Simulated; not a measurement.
A plane-wave DFT run (scalar-relativistic PAW potentials unless the input names others): input and command.

```yaml
crystal:
  lattice:
    - [-2.2235672308, 2.2235672308, 5.6572871893]
    - [2.2235672308, -2.2235672308, 5.6572871893]
    - [2.2235672308, 2.2235672308, -5.6572871893]
  atoms:
    - { symbol: Sr, position: [0.0, 0.0, 0.0] }
    - { symbol: Al, position: [0.75, 0.25, 0.5] }
    - { symbol: Al, position: [0.25, 0.75, 0.5] }
    - { symbol: Al, position: [0.3833272899, 0.3833272899, 0.0] }
    - { symbol: Al, position: [0.6166727101, 0.6166727101, 0.0] }
basis:
  ecutwfc: 420
kpoints:
  mp_grid: { grid: [12, 12, 12] }
hamiltonian:
  xc: pbe
scf:
  occupations: { method: gaussian, width: 0.1 }
  mixing: { algorithm: broyden, beta: 1.0, ndim: 1, preconditioner: none }
  max_iter: 60
output:
  forces: true
  eigenvalues: true
  stress: true
relax:
  adjacent_minimum: "off"
  f_tol: 0.005
  max_steps: 80
  cell: { stress_tol: 0.05 }
```

```bash
dft run input.yaml --threads 1 --pin off --max-ram 2560MiB --backend cpu --events-out ev --progress --plain --runs-dir out
```

Abridged log:
```
The last accepted step is kept in <dir> (removed where the run ends without a failure and the disk answers)
Pseudopotentials: kind: paw
Pseudopotential: Sr, paw, valence charge 10, recommended cutoff 420 eV (normal)
Pseudopotential: Al, paw, valence charge 3, recommended cutoff 420 eV (normal)
Functional definition: PBE
Crystal: 5 atoms, lattice volume = 111.884 Å³
Basis set: ecut = 420 eV, 2179 PW (Γ), FFT grids on a1+a3, a2+a3, a3, exchange–correlation on 60×60×90 points (8 copies of the dense FFT grid, shifted against one another)
Bands: 16, of which v1, the nominal top of the filled ones, is band 11 counted from 1 (10 counted from 0)
Symmetry: 16 space group operations
Space group: I4/mmm (ITA 139), of the structure as read, at distance tolerance 4.8e-5 Å
k-points: 163 of 1728
Initial density: superposition of atomic densities (neutral atoms: chi_scale 0, normalization atom), corrected by the library's trained network
Initial wavefunctions: pseudopotential atomic-orbital guess
Functional: x = pbe(κ = 0.804, μ = 0.21951497), c = pbe(β = 0.06672455)
SCF iter   1: F=—  HF=-5695.361088 eV  |F-HF|=—  |Δ(HF+E_count)|=         —  Δρ=1.29e-3  dr2=3.13e-3  ethr=1.77e-3  ⟨swp⟩=8.3  Hψ=19787  notcnv=0
SCF iter   2: F=—  HF=-5695.361173 eV  |F-HF|=—  |Δ(HF+E_count)|=   8.52e-5  Δρ=6.61e-4  dr2=1.10e-3  ethr=1.42e-5  ⟨swp⟩=2.0  Hψ=5606  notcnv=0  defer=3  κ⁻¹=1.0e0(r=1)
SCF iter   3: F=—  HF=-5695.360781 eV  |F-HF|=—  |Δ(HF+E_count)|=   3.92e-4  Δρ=2.19e-4  dr2=1.12e-4  ethr=4.98e-6  ⟨swp⟩=2.0  Hψ=4163  notcnv=0  defer=3  κ⁻¹=1.0e0(r=1)
SCF iter   4: F=—  HF=-5695.360746 eV  |F-HF|=—  |Δ(HF+E_count)|=   3.50e-5  Δρ=6.52e-5  dr2=1.16e-5  ethr=5.08e-7  ⟨swp⟩=2.1  Hψ=4055  notcnv=0  defer=3  κ⁻¹=1.0e0(r=1)
SCF iter   5: F=—  HF=-5695.360741 eV  |F-HF|=—  |Δ(HF+E_count)|=   4.56e-6  Δρ=2.27e-5  dr2=1.41e-6  ethr=5.28e-8  ⟨swp⟩=2.0  Hψ=3657  notcnv=0  defer=3  κ⁻¹=1.0e0(r=1)
SCF iter   6: F=—  HF=-5695.360742 eV  |F-HF|=—  |Δ(HF+E_count)|=   5.20e-7  Δρ=2.58e-5  dr2=3.61e-6  ethr=6.41e-9  ⟨swp⟩=2.0  Hψ=4345  notcnv=0  defer=3  κ⁻¹=1.0e0(r=1)
SCF iter   7: F=-5695.360741 eV  HF=-5695.360741 eV  |F-HF|=7.12e-8  |Δ(HF+E_count)|=   9.71e-7  Δρ=5.43e-6  dr2=9.60e-8  ethr=4.55e-10  ⟨swp⟩=6.9  Hψ=14977  notcnv=0
SCF 1 converged in 7 iterations: F = -5695.360741 eV  dr2 = 9.60e-8
relax step   1: F+E_penalty+E_count = -5695.36074068 eV  Δ(F+E_penalty+E_count) = +0.000e0 eV  max|allowed force component| = 8.830e-2 eV/Å  Δτ_max = 0.0000 Å  P = -0.003 GPa  Ω = 111.884 Å³  (7 SCF iters, dr2 threshold 1.00e-7 eV, accepted)
Crystal: 5 atoms, lattice volume = 111.950 Å³
Initial density: handed on by an earlier stage of this run
Initial wavefunctions: those handed on with the density
SCF iter   1: F=—  HF=-5695.362515 eV  |F-HF|=—  |Δ(HF+E_count)|=         —  Δρ=3.52e-4  dr2=4.05e-4  ethr=2.38e-6  ⟨swp⟩=3.0  Hψ=19546  notcnv=0
   ...
SCF iter   1: F=—  HF=-5695.362440 eV  |F-HF|=—  |Δ(HF+E_count)|=         —  Δρ=4.83e-6  dr2=3.89e-9  ethr=1.58e-6  ⟨swp⟩=3.3  Hψ=27194  notcnv=0
SCF iter   2: F=—  HF=-5695.362440 eV  |F-HF|=—  |Δ(HF+E_count)|=   6.88e-9  Δρ=1.40e-6  dr2=3.50e-9  ethr=1.77e-11  ⟨swp⟩=4.1  Hψ=7395  notcnv=0  κ⁻¹=1.0e0(r=1)
SCF iter   3: F=—  HF=-5695.362440 eV  |F-HF|=—  |Δ(HF+E_count)|=  7.42e-10  Δρ=6.56e-7  dr2=1.35e-9  ethr=1.59e-11  ⟨swp⟩=2.0  Hψ=3633  notcnv=0  κ⁻¹=1.0e0(r=1)
SCF iter   4: F=—  HF=-5695.362440 eV  |F-HF|=—  |Δ(HF+E_count)|=  2.24e-10  Δρ=2.71e-7  dr2=4.44e-10  ethr=6.14e-12  ⟨swp⟩=2.0  Hψ=3571  notcnv=0  κ⁻¹=1.0e0(r=1)
SCF iter   5: F=—  HF=-5695.362440 eV  |F-HF|=—  |Δ(HF+E_count)|=  9.82e-11  Δρ=1.47e-7  dr2=6.73e-11  ethr=2.02e-12  ⟨swp⟩=2.3  Hψ=3959  notcnv=0  κ⁻¹=1.0e0(r=1)
SCF iter   6: F=—  HF=-5695.362440 eV  |F-HF|=—  |Δ(HF+E_count)|=  1.27e-11  Δρ=1.56e-7  dr2=1.41e-10  ethr=1.00e-12  ⟨swp⟩=5.7  Hψ=11235  notcnv=0  κ⁻¹=1.0e0(r=1)
SCF iter   7: F=—  HF=-5695.362440 eV  |F-HF|=—  |Δ(HF+E_count)|=  1.09e-11  Δρ=1.26e-7  dr2=1.01e-10  ethr=1.00e-12  ⟨swp⟩=2.0  Hψ=3535  notcnv=0  κ⁻¹=1.0e0(r=1)
SCF iter   8: F=-5695.362440 eV  HF=-5695.362440 eV  |F-HF|=1.82e-11  |Δ(HF+E_count)|=  1.82e-11  Δρ=8.56e-8  dr2=2.43e-11  ethr=1.00e-12  ⟨swp⟩=3.4  Hψ=10883  notcnv=0
SCF 4 converged in 8 iterations: F = -5695.362440 eV  dr2 = 2.43e-11
SCF converged after 8 iterations
Stability not checked: this state was not tested for a lower state beside it, because the mixer in use, unlike msr1, does not test its closes by its own steps (another_mixer; see scf.mixing.algorithm and scf.lower_state_search)
Free energy (F): -5695.362440 eV
Harris-Foulkes:  -5695.362440 eV  (|F-HF|=1.82e-11)
Internal energy: -5695.355307 eV  (E = F + TS)
E sigma→0 (E₀):  -5695.358874 eV
Entropy (-TS):   -0.007133 eV (-1.427 meV/atom)
Fermi energy:    7.022245 eV
--- Forces (eV/Å), atoms counted from 1 ---
  atom   1  Sr     0.00000000     0.00000000     0.00000000
  atom   2  Al     0.00000000     0.00000000     0.00000000
  atom   3  Al     0.00000000     0.00000000     0.00000000
  atom   4  Al     0.00000000     0.00000000     0.00109549
  atom   5  Al     0.00000000     0.00000000    -0.00109549
--- Stress (GPa, compression-positive) ---
        0.001904       0.000000       0.000000
        0.000000       0.001904       0.000000
        0.000000       0.000000       0.000750
  P = ⅓ Tr σ = 0.0015 GPa (0.015 kbar)
--- Relaxed structure (3 steps of the walk, 3 accepted, 1 SCFs on fresh bases) ---
  F+E_penalty+E_count = -5695.36244037 eV   max|allowed force component| = 1.095e-3 eV/Å   (the final SCF, on the basis selected at the relaxed cell)
  cell:  # Å, volume = 111.9105 Å³
    - [-2.22945091, 2.22945091, 5.62878857]
    - [2.22945091, -2.22945091, 5.62878857]
    - [2.22945091, 2.22945091, -5.62878857]
  atoms:
    - { symbol: Sr, position: [0.0, 0.0, 0.0] }
    - { symbol: Al, position: [0.75, 0.25000000, 0.5] }
    - { symbol: Al, position: [0.25000000, 0.75, 0.5] }
    - { symbol: Al, position: [0.38376271, 0.38376271, 0.0] }
    - { symbol: Al, position: [0.61623728, 0.61623728, 0.0] }
```

One setting here is unusual or wrong in general: mixing far too strong (scf.mixing: not typed → {"algorithm": "broyden", "beta": 1.0, "ndim": 1, "preconditioner": "none"}). For this cell it did little harm to the result: the run converged in 33 SCF iterations over all its steps (reference: 18) with an energy at zero smearing within 0.01 meV/atom of the reference's, a relaxed volume of 22.38 Å³/atom, pressure 0.00 GPa, largest force 0.001 eV/Å, no gap on the mesh. A reference run from the same start on usual settings converged, and the end of its own relaxation has a relaxed volume of 22.38 Å³/atom, pressure 0.00 GPa, largest force 0.001 eV/Å, no gap on the mesh.

It took 47 s on 1 thread of Intel(R) Xeon(R) 6975P-C (Granite Rapids), with other jobs on the host, peak memory 0.58 GiB.